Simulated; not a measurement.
input.yaml for CuPd

```yaml
crystal:
  lattice:
    - [2.846990135, 0.0, 0.0]
    - [0.0, 2.846990135, 0.0]
    - [0.0, 0.0, 2.846990135]
  atoms:
    - { symbol: Cu, position: [0.0, 0.0, 0.0] }
    - { symbol: Pd, position: [0.5, 0.5, 0.5] }
basis:
  ecutwfc: "14 Ha"
kpoints:
  mp_grid: { kspacing: 0.4 }
hamiltonian:
  xc: pbe
scf:
  occupations: { method: cold, width: 0.027 }
output:
  forces: true
  stress: true
  eigenvalues: true
  dos: { projected: true }
magnetization:
  spin_polarized: true
```

Command:

```bash
dft run input.yaml --threads 1 --pin off --max-ram 1331MiB --backend cpu --events-out ev --progress --plain --runs-dir out
```

Output, shortened (HF is the Harris–Foulkes energy, dr2 the density residual in eV):

```text
Warning: basis.ecutwfc = 380.9594 eV is below the records' recommended 420 eV, and the density's cutoff is lower with it unless basis.ecutrho_ratio is high enough to keep the records' density cutoff: compare with a run at a higher cutoff
band count auto-derived: 24 (N_el = 37.0; filled up to band 19; 23 by the electrons, moments and atoms)
Pseudopotential: Cu, paw, valence charge 19, recommended cutoff 420 eV (normal)
Pseudopotential: Pd, paw, valence charge 18, recommended cutoff 420 eV (normal)
Crystal: 2 atoms, lattice volume = 23.076 Å³
Basis set: ecut = 380.9594 eV, 389 PW (Γ), exchange–correlation on 40×40×40 points (8 copies of the dense FFT grid, shifted against one another)
Bands: 24, of which v1, the nominal top of the filled ones, is band 19 counted from 1 (18 counted from 0)
Symmetry: 48 space group operations
Space group: Pm-3m (ITA 221), of the structure as read, at distance tolerance 2.8e-5 Å
k-points: 20 of 216
Initial density: superposition of atomic densities
SCF iter   1: HF=-13600.476972 eV  Δρ=1.09e-1 (↑1.09e-1 ↓1.09e-1) dr2=1.36e1  dr2_m=0.00e0  M=0.000 μB ∫|m|=0.000 μB
SCF iter   2: HF=-13598.729369 eV  S|Δr|=    0.00e0  Δρ=1.09e-1 (↑1.09e-1 ↓1.09e-1) dr2=8.25e0  dr2_m=0.00e0  M=0.000 μB ∫|m|=0.000 μB
SCF iter   3: HF=-13596.885285 eV  S|Δr|=    1.62e1  Δρ=6.69e-2 (↑5.62e-2 ↓6.69e-2) dr2=7.22e-1  dr2_m=6.51e-1  M=1.290 μB ∫|m|=1.290 μB
SCF iter   4: HF=-13597.772147 eV  Δρ=5.11e-2 (↑4.52e-2 ↓5.11e-2) dr2=6.44e-1  dr2_m=3.23e-1  M=0.333 μB ∫|m|=0.333 μB
   ...
SCF iter  11: HF=-13597.779748 eV  S|Δr|=   4.23e-8  Δρ=4.18e-4 (↑4.18e-4 ↓4.18e-4) dr2=2.61e-5  dr2_m=0.00e0  M=0.000 μB ∫|m|=0.000 μB
SCF iter  12: HF=-13597.779726 eV  S|Δr|=   1.81e-8  Δρ=2.23e-4 (↑2.23e-4 ↓2.23e-4) dr2=8.81e-6  dr2_m=0.00e0  M=0.000 μB ∫|m|=0.000 μB
SCF iter  13: F=-13597.779725 eV  HF=-13597.779725 eV  S|Δr|=   4.94e-9  Δρ=1.79e-5 (↑1.79e-5 ↓1.79e-5) dr2=9.24e-8  dr2_m=0.00e0  M=0.000 μB ∫|m|=0.000 μB
SCF 1 converged in 13 iterations: F = -13597.779725 eV  dr2 = 9.24e-8
this state was not tested for a lower state beside it, because cold or Methfessel-Paxton smearing, or corrected tetrahedra, fill the levels in a way that the test cannot read (fill_not_monotonic; see scf.lower_state_search)
SCF converged after 13 iterations
Magnetization: 0.0000 μB (18.5000 up, 18.5000 down)
Absolute magnetization: 0.0000 μB (∫|ρ↑−ρ↓|)
Per-site moments (μB) at R_I (Å): [(0.0, 1.0170), (0.0, 1.0170)]
Free energy (F): -13597.779725 eV
F+E_penalty+E_count: -13597.779725 eV  (lagrangian_ev)
E sigma→0 (E₀):  -13597.779725 eV
Fermi energy:    22.008273 eV
Step filling:    the computed levels leave a gap of 0.2190 eV = 8.1 smearing widths at the electron count; against every level under it full and every level over it empty, smearing changes F+E_penalty+E_count by +5.91e-10 meV and its σ→0 estimate by -2.83e-8 meV
--- Forces (eV/Å), atoms counted from 1 ---
  atom   1  Cu    -0.00000000     0.00000000     0.00000000
  atom   2  Pd     0.00000000    -0.00000000    -0.00000000
--- Stress (GPa, compression-positive) ---
       42.175376       0.000000       0.000000
        0.000000      42.175376       0.000000
        0.000000       0.000000      42.175376
  P = ⅓ Tr σ = 42.1754 GPa (421.754 kbar)
```

These settings were drawn at random to show what each does; none of the numbers is a converged property of the crystal.

Run times: of two timed runs behind this (PBE single point; inputs of 2 atoms), the shorter took 2.1 s of wall time and the longer 4.8 s, on one thread (processor not recorded). The program was a development build.
